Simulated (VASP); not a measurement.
The system is HgS.

```
Hg S
1.0
     0.00000    2.92585    2.92585
     2.92585    0.00000    2.92585
     2.92585    2.92585    0.00000
Hg S
1 1
Direct
  0.00000 0.00000 0.00000
  0.75000 0.75000 0.75000
```

Measurements of this composition are mostly on another form, of space group No. 152.

```yaml
Program: VASP 6.6.1
Task: relaxation of cell and atoms
Functional: PBE
Dispersion: D3
Potentials_or_basis: VASP PAW PBE potentials, release 64 (Hg, S)
Cutoff: 600 eV
k_mesh: 8 × 8 × 8
Occupations: fermi-dirac, width 0.05 eV
Spin: no spin polarisation
```

At the start: pressure 2.0 GPa; volume 25.05 Å³/atom.

Problem. How do energy, volume and symmetry change on relaxing?

Solution. Over 4 steps the energy falls by 4.5 meV/atom and the volume is 25.84 Å³/atom (+3.2 %); space group F-43m (No. 216, to 0.05 Å).

Step by step:
| step | energy change (eV) | largest force (eV/Å) | pressure (GPa) | volume (Å³) |
| --- | --- | --- | --- | --- |
| 1 | 0.0000 | 0.0000 | 2.02 | 50.09 |
| 2 | -0.0069 | 0.0000 | -0.82 | 52.42 |
| 3 | -0.0089 | 0.0000 | 0.08 | 51.61 |
| 4 | -0.0089 | 0.0000 | -0.05 | 51.68 |

Final structure:
```yaml
crystal:
  lattice:
    - [0.00000, 2.95641, 2.95641]
    - [2.95641, 0.00000, 2.95641]
    - [2.95641, 2.95641, 0.00000]
  atoms:
    - { symbol: Hg, position: [0.00000, 0.00000, 0.00000] }
    - { symbol: S, position: [0.75000, 0.75000, 0.75000] }
```

Caveat: pairwise dispersion overbinds metals, which lowers pressure and volume.

Timing: the PBE+D3 cell relaxation behind this (2 atoms in its input) needed 44 s of wall time on one MPI rank of Intel Xeon Platinum 8488C (Sapphire Rapids). The command was `mpirun -np 1 vasp_std > vasp.out`. The host was shared with other jobs.
